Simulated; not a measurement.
A crystal relaxed with r2SCAN+rVV10 in a plane-wave code has space group P-3m1 (No. 164) and a = 3.134 Å, c = 4.613 Å.

```tsv
atom	site	x	y	z
Mg	1a	0.0000	0.0000	0.0000
H	2d	0.3333	0.6667	0.4333
Xx	2d	0.3333	0.6667	0.2249
```

The r2SCAN gap is direct at Γ: 5.32 eV. The HSE06 gap is direct at Γ: 6.45 eV. The PBE gap is direct at Γ: 4.60 eV. Meshes: r2SCAN 12×12×6, HSE06 6×6×4, PBE 12×12×6. r2SCAN's ε∞ is 2.5 along all three axes, to this precision.

Question: Which element is Xx?
A. O
B. Te
C. Se
D. S

Answer: A. Xx is O: a 5-atom cell of MgO₂H₂ started from a crystallographic database with hydrogen sites as listed. Around Mg lie 6 O at 2.09 Å; around H lie 1 O at 0.96 Å; around O lie 1 H at 0.96 Å and 3 Mg at 2.09 Å.

The values are computed, spin-unpolarised, and not measurements.

The meshes of the hybrids are coarse, so their gaps aren't converged to the digits shown.

For a response run the program warns that the ground state's bands aren't all converged, so ε∞ carries an extra error.
